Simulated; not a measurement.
TiPt:

```xyz
2
Lattice="3.1920 0.0000 0.0000 0.0000 3.1920 0.0000 0.0000 0.0000 3.1920" Properties=species:S:1:pos:R:3 pbc="T T T"
Pt    0.0000    0.0000    0.0000
Ti    1.5960    1.5960    1.5960
```

```yaml
Program: an electronic-structure code
Task: relaxation of cell and atoms
Functional: RPBE
Dispersion: D4
Potentials_or_basis: built-in PAW
Cutoff: "420 eV (not typed: the program's choice for these potentials)"
k_mesh: 8 × 8 × 8
Occupations: fermi-dirac, width 0.05 eV
Spin: no spin polarisation
```

At the start: volume 16.26 Å³/atom.

How do energy, volume and symmetry change on relaxing?

It ends after 6 steps and the volume is 15.70 Å³/atom (-3.5 %); space group Pm-3m (No. 221, to 0.05 Å).

The path:
```tsv
step	energy change (eV)	largest force (eV/Å)	volume (Å³)
1	0.0000	0.0000	32.52
2	-0.0227	0.0000	31.50
3	-0.0229	0.0000	31.39
4	-0.0225	0.0000	31.39
5	-0.0225	0.0000	31.40
6	-0.0225	0.0000	31.40
```

Final structure:
```yaml
crystal:
  lattice:
    - [3.15478, 0.00000, 0.00000]
    - [0.00000, 3.15478, 0.00000]
    - [0.00000, 0.00000, 3.15478]
  atoms:
    - { symbol: Pt, position: [0.00000, 0.00000, 0.00000] }
    - { symbol: Ti, position: [0.50000, 0.50000, 0.50000] }
```

Caveat: the plane-wave basis is chosen anew once the cell has moved, so the energies of steps on either side of that aren't comparable; pairwise dispersion overbinds metals, which lowers pressure and volume; the PAW data sets come from PBE, with cores solved anew for the run's functional, which leaves a small shift of forces and pressure.

The RPBE+D4 cell relaxation behind this (2 atoms in its input) took 15 s of wall time on 2 threads of Intel Xeon at 2.5 GHz (Skylake/Cascade Lake), with a peak memory of 0.36 GiB. The command was `dft run input.yaml --threads 2 --pin off --max-ram 5632MiB --backend cpu --events-out ev --progress --plain --runs-dir out`. The host was shared, and the program was a development build.
